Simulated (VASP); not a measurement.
Input of a VASP 6.6.1 run:

INCAR

```
SYSTEM = AlGaP2
PREC = Accurate
ENCUT = 520
EDIFF = 1E-6
ISMEAR = 0
SIGMA = 0.1
LREAL = .False.
LASPH = .True.
NELM = 100
ALGO = Normal
ISIF = 2
LWAVE = .False.
LCHARG = .False.
GGA = PS
NBANDS = 21
```

Contents of KPOINTS:

```
regular mesh
0
Gamma
  6 6 4
  0 0 0
```

Contents of POSCAR:

```
AlGaP2
1.0
    3.8654923400      0.0000000000      0.0000000000
    0.0000000000      3.8654923400      0.0000000000
    0.0000000000      0.0000000000      5.4556078100
Al Ga P
1 1 2
Direct
    0.5000000000      0.5000000000      0.5000000000
    0.0000000000      0.0000000000      0.0000000000
    0.0000000000      0.5000000000      0.2503912000
    0.5000000000      0.0000000000      0.7496088000
```

Potentials or basis: VASP PAW PBE potentials, release 64 (Al, Ga_d, P).

The run is started by

```console
$ cat potpaw_PBE.64/Al/POTCAR potpaw_PBE.64/Ga_d/POTCAR potpaw_PBE.64/P/POTCAR > POTCAR
$ mpirun -np 1 vasp_std > vasp.out
```

**Question.** Predict the pressure.

**Answer.** -0.3 GPa.

**Question.** Predict the largest force.

**Answer.** 0.060 eV/Å.

**Question.** Estimate the band gap on the k mesh.

**Answer.** 1.49 eV, indirect (least direct gap 1.55 eV).

Forces on the atoms (eV/Å):
```
Al   0.000  0.000  0.000
Ga   0.000  0.000  0.000
P    0.000  0.000 -0.060
P    0.000  0.000  0.060
```

Caveat: the PAW data sets were made with another functional, which shifts forces and pressure a little. A k mesh can miss the band edges.

Cost: the PBEsol single point behind this (4 atoms in its input) took 18 s (wall time) on one MPI rank of Intel Xeon 6975P-C (Granite Rapids). The host was shared with other jobs.
